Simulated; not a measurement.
Calculated with an electronic-structure code: LaMg₃, settings compared

Launch command:

```bash
dft run input.yaml --threads 1 --pin off --max-ram 2560MiB --backend cpu --events-out ev --progress --plain --runs-dir out
```

Input:

```yaml
crystal:
  lattice:
    - [0.0, 3.75440411, 3.75440411]
    - [3.75440411, 0.0, 3.75440411]
    - [3.75440411, 3.75440411, 0.0]
  atoms:
    - { symbol: La, position: [0.0, 0.0, 0.0] }
    - { symbol: Mg, position: [0.5, 0.5, 0.5] }
    - { symbol: Mg, position: [0.25, 0.25, 0.25] }
    - { symbol: Mg, position: [0.75, 0.75, 0.75] }
  symmetry: { tolerance: 0.0003 }
kpoints:
  mp_grid: { grid: [4, 4, 4], shift: [0, 0, 0] }
magnetization:
  spin_polarized: false
scf:
  occupations: { method: fermi_dirac }
hamiltonian:
  pseudopotentials: { kind: paw }
  xc: r2scan
basis:
  ecutwfc: 500
output:
  forces: true
  stress: true
  eigenvalues: true
  write_density: true
  write_potential: true
  elf: true
  volumetric_format: npy
```

Origin of the cell: a database entry, scaled a little.

The smearing width isn't typed, so it takes its default of 0.1 eV.

Output of this run (shortened):

```
SCF iter   1: F=—  HF=-12044.464191 eV  Δρ=7.68e-3  dr2=6.83e-2  dr2_τ=3.01e-3
SCF iter   2: F=—  HF=-12044.527537 eV  Δρ=2.42e-3  dr2=6.19e-3  dr2_τ=9.39e-4
SCF iter   3: F=—  HF=-12044.527705 eV  Δρ=1.18e-3  dr2=1.06e-3  dr2_τ=3.61e-5
SCF iter   4: F=—  HF=-12044.528287 eV  Δρ=5.57e-4  dr2=1.64e-4  dr2_τ=6.48e-6
SCF iter   5: F=—  HF=-12044.528365 eV  Δρ=1.12e-4  dr2=5.75e-6  dr2_τ=4.00e-7
SCF iter   6: F=—  HF=-12044.528370 eV  Δρ=1.51e-5  dr2=1.66e-7  dr2_τ=1.17e-8
SCF iter   7: F=-12044.528371 eV  HF=-12044.528371 eV  Δρ=2.02e-6  dr2=5.35e-9  dr2_τ=6.10e-11
SCF 1 converged in 7 iterations: F = -12044.528371 eV  dr2 = 5.35e-9
SCF converged after 7 iterations
Free energy (F): -12044.528371 eV
Harris-Foulkes:  -12044.528371 eV  (|F-HF|=8.80e-10)
Internal energy: -12044.481276 eV  (E = F + TS)
E sigma→0 (E₀):  -12044.504823 eV
Entropy (-TS):   -0.047095 eV (-11.774 meV/atom)
Fermi energy:    7.341689 eV
--- Per-component energies (eV) ---
  E_band       = -1147.226289
  E_kinetic    = 414.904312
  E_local      = -5243.780280  (includes V_loc(G=0)·N_el)
  E_nonlocal   = 380.599834
  E_hartree    = 1875.927384
  E_xc         = -211.140434
  E_vxc        = -275.036426  (∫ρ·V_xc dr)
  E_paw        = -6325.422619  (= ΣΔE_a)
  E_vpaw       = -191.428006  (= ΣTr[D̂ρ^β])
  E_aug_tail   = -0.000005  (compensation charges beyond the density's cutoff)
  E_vtau       = 15.659693  (kinetic-family band-sum trace: ∫τ·v_τ [+ j·A + Jᵃ·Aᵃ] dr)
  E_ewald      = -2935.559355
  E_core_change = -0.010112  (= ΣΔE_core)
  E_smearing   = -0.047095  (= −TS)
  Σ components = -12044.528371   (vs F -12044.528371, Δ=0.00e0)
--- Forces (eV/Å), atoms counted from 1 ---
  atom   1  La    -0.000000     0.000000    -0.000000
  atom   2  Mg     0.000000    -0.000000     0.000000
  atom   3  Mg    -0.000000     0.000000     0.000000
  atom   4  Mg     0.000000     0.000000    -0.000000
  max |Σ_I F_I| component: 2.31e-18 eV/Å
--- Stress (GPa, compression-positive) ---
        0.056890       0.000000      -0.000000
        0.000000       0.056890      -0.000000
       -0.000000       0.000000       0.056890
  P = ⅓ Tr σ = 0.0569 GPa (0.569 kbar)
```

The same input was run again with these changes:

1. `magnetization` { spin_polarized: false } → { spin_polarized: true } (starts: small); `kpoints.mp_grid.shift` [0, 0, 0] → [0.5, 0.5, 0.5]; typed moments: La1 0.2, Mg2 0.2, Mg3 0.2, Mg4 0.2
2. `crystal.symmetry` { tolerance: 0.0003 } → { detect: false }
3. `scf.occupations.method` fermi_dirac → methfessel_paxton; `scf.occupations.width` default → 0.01; `hamiltonian.hubbard` default → { sites: [{ species: La, l: f, u_eff: 8.0 }], double_counting: amf }
4. `scf.mixing` default → { algorithm: anderson, beta: 0.001, ndim: 1 }; `scf.max_iter` default → 100

```
 run        end  SCF iterations  P (GPa)  max force component (eV/Å)  gap on mesh (eV)  moment (μB)  ΔE(σ→0) (meV/atom)
base  converged               7     0.06                       0.000              none            –                   0
   1  converged              15    -0.09                       0.003              none         0.00                4.49
   2  converged               7     0.06                       0.000              none            –                0.00
   3  converged               7     0.11                       0.000              none            –                   –
   4  converged              40     0.06                       0.000              none            –                0.00
```

Energies are compared only where functional, datasets, charge and starting cell are the same.

Caveats of the base run: no moments, though an odd count or open d shells may carry them; no spin-orbit coupling, though heavy elements are present; the k mesh is coarse if the cell is a metal.

Run 1: a starting moment was lost; the k mesh keeps only part of the crystal's symmetry.

The base run ran for 5.5 s on 1 thread of Arm Neoverse V1 (shared host), peak memory 0.59 GiB, from the program's own first density.
